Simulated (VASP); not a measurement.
# Find the fault: TiO₂, electric field gradients

TiO₂, P4_2/mnm (no. 136), 6 atoms in the cell. PBE, electric field gradients; PAW potentials Ti_sv, O (PBE set).

The run ends normally, but its results are wrong: Vzz off by up to 65 % of the largest value; asymmetry off by up to 0.651.

The input:

INCAR:
```
SYSTEM = TiO2
GGA      = PE             ! functional
PREC     = Accurate       ! precision mode
ENCUT    = 120            ! plane-wave cutoff, eV
EDIFF    = 1E-7           ! SCF threshold, eV
LREAL    = .FALSE.        ! projectors in reciprocal space
LASPH    = .TRUE.         ! aspherical terms in the spheres
ALGO     = Normal         ! electronic algorithm
NELM     = 120            ! most SCF steps
LWAVE    = .FALSE.        ! write WAVECAR
LCHARG   = .FALSE.        ! write CHGCAR
ISMEAR   = 0              ! smearing method
SIGMA    = 0.02           ! smearing width, eV
LEFG     = .TRUE.       
QUAD_EFG = 302 -25.58   
KPAR     = 4             
```

KPOINTS:
```
Automatic mesh
0
Gamma
  4 4 6
  0 0 0
```

POSCAR:
```
TiO2
1.0
    4.5998373239      0.0000000000      0.0000000000
    0.0000000000      4.5998373239      0.0000000000
    0.0000000000      0.0000000000      2.9592135600
Ti O
2 4
Direct
    0.0000000000      0.0000000000      0.5000000000
    0.5000000000      0.5000000000      0.0000000000
    0.3043213200      0.3043213200      0.5000000000
    0.1956786800      0.8043213200      0.0000000000
    0.8043213200      0.1956786800      0.0000000000
    0.6956786800      0.6956786800      0.5000000000
```

Commands:
```
cat potpaw_PBE.64/Ti_sv/POTCAR potpaw_PBE.64/O/POTCAR > POTCAR
mpirun -np 4 vasp_std > vasp.out
```

## Answer

Cause: cutoff far too low.

Changes that mend it:
```
- ENCUT = 120
+ ENCUT = 600
```

The working inputs serve as the yardstick here. Their own meshes and cutoffs needn't be converged.

Cost: 3 timed runs behind this (inputs of 6 atoms) took 3.1 s to 5.2 min of wall time each, on 4 MPI ranks of Intel Xeon Platinum 8375C (Ice Lake). For example: PBE relaxation, 5.2 min. The hosts were shared with other jobs, which can slow a run.
